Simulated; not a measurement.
## MnPt3: the effect of functional

MnPt3:

```
CELL_PARAMETERS angstrom
3.92583 0.00000 0.00000
0.00000 3.92583 0.00000
0.00000 0.00000 3.92583
ATOMIC_POSITIONS crystal
Pt 0.50000 0.50000 0.00000
Pt 0.50000 0.00000 0.50000
Pt 0.00000 0.50000 0.50000
Mn 0.00000 0.00000 0.00000
```

The cell isn't the ideal one: volume scaled by 1.02.

Alike in all runs:

- Program: an electronic-structure code
- Task: single point
- Potentials or basis: built-in PAW
- k mesh: 7 × 7 × 7
- Occupations: fermi-dirac, width 0.05 eV
- Spin: collinear spin, ferromagnetic start
- Starting moments: [0.0, 0.0, 0.0, 4.0] μB

```csv
functional,cutoff,pressure (GPa),moment (μB)
LDA,420 eV (not typed: the program's choice for these potentials),-14.8,4.16
PBEsol,420 eV (not typed: the program's choice for these potentials),?,?
r2SCAN,500 eV (not typed: the program's choice for these potentials),-3.2,4.43
```

Task: What does the run with functional PBEsol give?

Result: Pressure -9.1 GPa; moment 4.21 μB.

Caveats: the PAW data sets come from PBE, with cores solved anew for the run's functional, which leaves a small shift of forces and pressure; the magnetic or orbital state may not be the lowest (some runs).

Wall-clock times with 4 atoms in the input: LDA single point, 6.8 s; PBEsol single point, 8.1 s; r2SCAN single point, 20 s. They ran on one thread of Intel Xeon at 2.3 GHz. Each time covers all that its run computed. The hosts were shared with other jobs. The program was a development build.
